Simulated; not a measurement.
How far is PAW off for YAu?

```
CELL_PARAMETERS angstrom
3.55900 0.00000 0.00000
0.00000 3.55900 0.00000
0.00000 0.00000 3.55900
ATOMIC_POSITIONS crystal
Y 0.50000 0.50000 0.50000
Au 0.00000 0.00000 0.00000
```

Atom numbers follow the list: Y1, Au2.

The cell comes from COD entry 1510318, which wasn't checked; take it as a given geometry.

Spin–orbit coupling is left out, though it moves levels of the heavy atoms by tenths of an eV or more.

Levels of theory: DFT, LDA, PAW with the program's default frozen-core files, scalar-relativistic; DFT, LDA, all-electron PAW with datasets made for the crystal, scalar-relativistic; DFT, LDA, all-electron LAPW, scalar-relativistic.

For PAW: a Γ-centred 10×10×10 k mesh, Fermi–Dirac smearing of 0.05 eV, cutoff 420 eV, no spin polarisation; the PAW files were made with PBE, and the program remakes their frozen cores for this functional. The crystal-made all-electron datasets (AE datasets) take a cutoff of 260 eV at this cell. LAPW targets a basis error of 1 meV/atom. The runs share mesh, smearing and spin set-up. Plane-wave (PAW) pressures include the program's estimate of the Pulay term.

Stress and pressure are positive in compression.

Levels count from the Fermi level.

```json
{"quantity": "pressure (GPa)", "PAW": "-3.44", "AE datasets": "-3.44", "LAPW": "-3.44"}
{"quantity": "highest filled level at M (eV)", "PAW": "-2.784", "AE datasets": "-2.785", "LAPW": "-2.785"}
{"quantity": "lowest empty level at M (eV)", "PAW": "0.253", "AE datasets": "0.253", "LAPW": "0.253"}
{"quantity": "highest filled level at Γ (eV)", "PAW": "-4.421", "AE datasets": "-4.421", "LAPW": "-4.421"}
{"quantity": "lowest empty level at Γ (eV)", "PAW": "0.901", "AE datasets": "0.902", "LAPW": "0.902"}
{"quantity": "highest filled level at R (eV)", "PAW": "-0.085", "AE datasets": "-0.088", "LAPW": "-0.088"}
```

PAW's pressure differs from the LAPW value by about 0.01 GPa or less.

Cost: 3 timed runs behind this (inputs of 2 atoms) needed 11 to 37 s of wall time each, on one thread of Arm Neoverse V2. Launch command: `dft run input.yaml --threads 1 --pin off --max-ram 3072MiB --backend cpu --events-out ev --progress --plain --runs-dir out`. The hosts were shared with other jobs. The program was a development build.
